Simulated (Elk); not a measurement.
The system is CaSe.

```
Se Ca
1.0
     0.00000    2.95600    2.95600
     2.95600    0.00000    2.95600
     2.95600    2.95600    0.00000
Se Ca
1 1
Cartesian
  2.9560 2.9560 2.9560
  0.0000 0.0000 0.0000
```

Base run:

* Program: Elk 11.2.3 (patched build)
* Functional: TB-mBJ
* Potentials or basis: APW+lo
* rgkmax: 8
* k mesh: 8 × 8 × 8
* Occupations: fermi-dirac, width 0.05 eV
* Spin: no spin polarisation

Its results: band gap on the k mesh 2.82 eV, indirect (least direct gap 3.67 eV).

Problem. The run is repeated on the same cell with these changes: functional from TB-mBJ to LDA. What comes out?

Solution. Band gap on the k mesh 1.88 eV, indirect (least direct gap 2.82 eV).

Caveats: this is a model potential without an energy functional, so only levels have meaning (some runs).

Wall time of the runs with 2 atoms in the input: LDA band structure, 13 s; TB-mBJ band structure, 54 s. They ran on 2 threads of AMD EPYC 7R43 (Zen 3). Each time covers all that its run computed. The hosts were shared, so the times are rough.
